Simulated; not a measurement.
## TlF: axial (c/a) deformation path

Theory: DFT r2SCAN, scalar-relativistic, plane waves, PAW. Settings: plane waves to 500 eV, k-mesh 10×10×10 (Γ-centred), Gaussian smearing 0.05 eV. Spin–orbit coupling is left out, which matters for the heavy elements here. No spin polarisation. Energies are free energies at this smearing, counted from the undisturbed cell; pressure is positive in compression.

The undisturbed cell (as given, not relaxed at this level; it stands at 1.5 GPa, and it needn't be the usual structure):

```xyz
2
Lattice="0.0000 2.7475 3.0400 2.5900 0.0000 3.0400 2.5900 2.7475 0.0000" Properties=species:S:1:pos:R:3 pbc="T T T"
Tl    0.0000    0.0000    0.0000
F     2.5900    2.7475    3.0400
```

At fixed volume and fractional coordinates, lengths along (0.000, 0.000, 1.000) are scaled against those across it; ρ is that ratio over its starting value.

```
    ρ  ΔE (meV/atom) pressure (GPa) gap on the mesh (eV)
0.800              ?               ?                  2.31
0.850          -31.3             0.2                  2.37
0.920          -27.7             0.3                  2.35
0.960          -16.5             0.8                  2.31
1.000            0.0             1.5                  2.26
1.050           27.3             2.7                  2.18
1.100           61.9             4.2                  2.10
1.200          153.9             7.8                  1.92
1.300              ?               ?                  1.48
```

Problem. Give the withheld values.

Solution. ΔE (meV/atom) at ρ = 0.800: -15.3; pressure (GPa) at ρ = 0.800: 0.8; ΔE (meV/atom) at ρ = 1.300: 278.8; pressure (GPa) at ρ = 1.300: 12.1.

Cost: 9 runs of about 1.6 core-minutes in all, on Arm Neoverse V2 (shared hosts).